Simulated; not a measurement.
A plane-wave DFT run (scalar-relativistic PAW potentials unless the input names others): input and command.

```yaml
crystal:
  lattice:
    - [-3.0575402175, 3.0575402175, 2.6221309901]
    - [3.0575402175, -3.0575402175, 2.6221309901]
    - [3.0575402175, 3.0575402175, -2.6221309901]
  atoms:
    - { symbol: Co, position: [0.25, 0.25, 0.0] }
    - { symbol: Co, position: [0.75, 0.75, 0.0] }
    - { symbol: Sn, position: [0.6655537758, 0.1655537758, 0.8311075517] }
    - { symbol: Sn, position: [0.1655537758, 0.3344462242, 0.5] }
    - { symbol: Sn, position: [0.3344462242, 0.8344462242, 0.1688924483] }
    - { symbol: Sn, position: [0.8344462242, 0.6655537758, 0.5] }
basis:
  ecutwfc: 420
kpoints:
  mp_grid: { grid: [8, 8, 8] }
hamiltonian:
  xc: pbesol
scf:
  occupations: { method: gaussian, width: 0.1 }
  max_iter: 100
output:
  forces: true
  eigenvalues: true
  stress: true
ENCUT: 400
```

```bash
dft run input.yaml --threads 1 --pin off --max-ram 2560MiB --backend cpu --events-out ev --progress --plain --runs-dir out
```

Problem. What is wrong with this input?

Solution. The program refuses it, because of a keyword of another program (ENCUT: not typed → 400). Without that key it is accepted.

Abridged log:
```
Error: YAML parse error: error: line 26 column 1: unknown field `ENCUT`, expected one of crystal, accuracy, basis, kpoints, hamiltonian, magnetization, projection, total_charge, correlation, batch, efield, external_charges, scf, relax, neb, saddle, md, ramp, phonons, dielectric, real_time, elastic, magnetic_configurations, gw, evaluate, workflow, output, checkpoint, execution
  --> <input>:26:1
   |
24 |   eigenvalues: true
25 |   stress: true
26 | ENCUT: 400
   | ^ unknown field `ENCUT`, expected one of crystal, accuracy, basis, kpoints, hamiltonian, magnetization, projection, total_charge, correlation, batch, efield, external_charges, scf, relax, neb, saddle, md, ramp, phonons, dielectric, real_time, elastic, magnetic_configurations, gw, evaluate, workflow, output, checkpoint, execution
```